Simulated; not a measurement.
Method: DFT PBE, scalar-relativistic, plane waves, PAW. All cells share a 420 eV cutoff and Γ-centred k meshes spaced at most about 0.3 Å⁻¹ (about 0.25 or finer for metals, 2π included). No spin polarisation.

All energies are static (0 K, no zero-point motion).

Two relaxed structures of Ti₆O:

A.

```
CELL_PARAMETERS angstrom
5.11434 0.00000 0.00000
-2.55717 4.42914 0.00000
0.00000 0.00000 4.74915
ATOMIC_POSITIONS crystal
Ti 0.33120 0.00000 0.26018
Ti 0.00000 0.33120 0.26018
Ti 0.66880 0.66880 0.26018
Ti 0.00000 0.66880 0.73982
Ti 0.66880 0.00000 0.73982
Ti 0.33120 0.33120 0.73982
O 0.00000 0.00000 0.00000
```

B.

```
CELL_PARAMETERS angstrom
5.11508 0.00000 0.00000
-2.55754 4.42979 0.00000
0.00000 0.00000 9.48770
ATOMIC_POSITIONS crystal
Ti 0.66819 0.66382 0.38089
Ti 0.33182 0.99564 0.88089
Ti 0.66382 0.99564 0.61911
Ti 0.66382 0.66819 0.88089
Ti 0.33618 0.33182 0.11911
Ti 0.99564 0.33182 0.38089
Ti 0.33618 0.00436 0.38089
Ti 0.66819 0.00436 0.11911
Ti 0.00436 0.33618 0.88089
Ti 0.33182 0.33618 0.61911
Ti 0.00436 0.66819 0.61911
Ti 0.99564 0.66382 0.11911
O 0.66667 0.33333 0.25000
O 0.33333 0.66667 0.75000
```

**Question.** Which is lower in energy, and by how much?

**Answer.** B is lower, by 12 meV/atom. A has space group P-31m (No. 162), 15.4 Å³/atom and no gap on its mesh; B has space group P-31c (No. 163), 15.4 Å³/atom and no gap. Counting Ti atoms around O (those within 1.25 times the shortest such distance or 1.15 times the sum of covalent radii, 1.27 where that leaves under three), A and B both have O 6. Origin: A, reached from a cell as deposited in COD; B, reached from a cell as deposited in COD, among other starts. Shaken at random and relaxed again, A came back. Checks on A: no imaginary mode at Γ (other wave vectors untested).

For metals, differences of a few meV/atom aren't resolved. A magnetic state wasn't ruled out in cells without spin, among them P-31m, P-31c.
